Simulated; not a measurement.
Runs of the program on HgF2. The structure is cubic, space group Fm-3m (No. 225). Conventional cell: a = 5.540 Å, b = 5.540 Å, c = 5.540 Å, α = 90.00°, β = 90.00°, γ = 90.00°. Hg (site symmetry m-3m) has 8 F at 2.40 Å as nearest neighbours. F (site symmetry -43m) has 4 Hg at 2.40 Å as nearest neighbours.

```tsv
task	level	cutoff (eV)	points for each segment of the path	gap on the mesh (eV)	pressure (GPa)	V0 of scaled cells (Å³/atom)	B0 (GPa)
band structure	LDA	420	14	0.70	(b)	-	-
equation of state	PBEsol	420	-	-	-	(a)	102
band structure	PBEsol	420	14	(c)	-0.1	-	-
band structure	r2SCAN	500	14	1.50	0.4	-	-
equation of state	LDA	420	-	-	-	13.51	120
```

Alike in all rows: potentials or basis built-in PAW; no spin polarisation; cell as given; k mesh 8 × 8 × 8; smearing fermi-dirac 0.05 eV.

Q: Estimate the missing entries.

A: (a) 14.16; (b) -5.0; (c) 0.80.

Caveats: spin-orbit coupling is left out, which moves the levels of the heavy elements (some runs); the PAW data sets come from PBE, with cores solved anew for the run's functional, which leaves a small shift of forces and pressure (some runs).

A k mesh can miss the band edges, and the runs leave out spin-orbit coupling on Hg.

Cost: 5 timed runs behind this (inputs of 3 atoms) needed 4.1 to 13 s of wall time each (median 8.3 s), on 1 to 2 threads of Arm Neoverse N1 or Intel Xeon at 2.3 GHz. Of these: PBEsol band structure, 4.1 s on 2 threads; PBEsol equation of state, 13 s on 2 threads. Each time covers all that its run computed. The hosts were shared, and the program was a development build.
